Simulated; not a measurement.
# LaC$_{2}$: computed DOS

```
La C
1.0
    -1.96700    1.96700    3.28600
     1.96700   -1.96700    3.28600
     1.96700    1.96700   -3.28600
La C
1 2
Direct
  0.00000 0.00000 0.00000
  0.40300 0.40300 0.00000
  0.59700 0.59700 0.00000
```

The conventional cell has a = 3.934 Å, b = 3.934 Å, c = 6.572 Å, α = 90.00°, β = 90.00°, γ = 90.00°. Around La (atom 1) lie 10 C at 2.65 to 2.85 Å. C (atom 2) has 1 C at 1.27 Å as nearest neighbours.

The geometry is COD entry 4124622, unchecked; take it as a test cell.

Spin–orbit coupling is left out, though it moves levels of the heavy atoms by tenths of an eV or more.

Method: DFT, PBEsol, all-electron LAPW, scalar-relativistic.

Settings: a Γ-centred 15×15×15 k mesh, Fermi–Dirac smearing of 0.05 eV, basis error target 0.5 meV/atom, no spin polarisation.

**Question.** Which of the resolved shells contributes most within 0.3 eV of the Fermi level?

**Answer.** La 5d, with 53 % of all states there; C 2p follows with 30 %.

**Question.** Tabulate the density of states.

**Answer.** States per eV and cell, averaged over 0.6 eV, from -7.0 to 1.8 eV, with energies (bin centres) from the Fermi level; empty bins are left out. The partial columns, the largest 4 alone, are projections on Löwdin-orthogonalised atomic shells (those that the program's projection atoms carry: the occupied ones and, for some elements, an empty d or f shell; other empty shells have no column), summed over atoms of an element. Weights on diffuse s and p shells depend on that basis and aren't pure angular character.
| E (eV) | total | C 2p | La 5d | La 4f | C 2s |
| --- | --- | --- | --- | --- | --- |
| -6.8 | 0.03 | 0.01 | 0.01 | 0.00 | 0.01 |
| -6.2 | 1.70 | 0.60 | 0.30 | 0.01 | 0.63 |
| -5.6 | 1.39 | 0.51 | 0.18 | 0.02 | 0.56 |
| -5.0 | 1.27 | 0.83 | 0.18 | 0.02 | 0.15 |
| -4.4 | 2.65 | 2.02 | 0.41 | 0.03 | 0.06 |
| -3.8 | 3.00 | 2.37 | 0.33 | 0.05 | 0.05 |
| -3.2 | 1.33 | 0.89 | 0.20 | 0.03 | 0.12 |
| -2.6 | 1.66 | 1.05 | 0.20 | 0.04 | 0.23 |
| -2.0 | 0.41 | 0.24 | 0.09 | 0.01 | 0.05 |
| -1.4 | 0.30 | 0.11 | 0.17 | 0.01 | 0.00 |
| -0.8 | 0.51 | 0.18 | 0.28 | 0.04 | 0.01 |
| -0.2 | 0.91 | 0.28 | 0.50 | 0.10 | 0.01 |
| 0.4 | 1.28 | 0.37 | 0.62 | 0.24 | 0.02 |
| 1.0 | 1.68 | 0.46 | 0.60 | 0.56 | 0.01 |
| 1.6 | 2.95 | 0.54 | 0.51 | 1.83 | 0.01 |

The run behind this (3 atoms in its input) took 3.9 min of wall time on one thread of Intel Xeon 6975P-C (Granite Rapids), with a peak memory of 2.9 GiB. The command was `dft run input.yaml --threads 1 --pin off --max-ram 4096MiB --backend cpu --events-out ev --progress --plain --runs-dir out`. The host was shared, so the time is rough. The program was a development build.
